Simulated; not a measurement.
# Bi, A7 rhombohedral: geometry optimisation

Method: DFT, RPBE, plane waves (420 eV) with PAW, scalar-relativistic. (PAW data from PBE, frozen cores regenerated.)

k-point mesh 9×9×9, Fermi-Dirac smearing 0.1 eV, no spin polarisation. Cell and atoms relax.

Starting structure:

```xyz
2
Lattice="2.2732 1.3124 3.9540 -2.2732 1.3124 3.9540 0.0000 -2.6248 3.9540" Properties=species:S:1:pos:R:3 pbc="T T T"
Bi    0.0000    0.0000    2.8113
Bi    0.0000    0.0000    9.0506
```

What cell does the relaxation end in?

R-3m with a = 4.606 Å, c = 12.701 Å (c/a = 2.758); 38.89 Å³ per atom against 35.39 at the start (9.9 %).

How much energy does the relaxation gain?

24.4 meV per atom.

A run of the RPBE relaxation behind this (2 atoms in its input) took 8.5 s (wall time) on 4 threads (processor not recorded). The program was a development build.
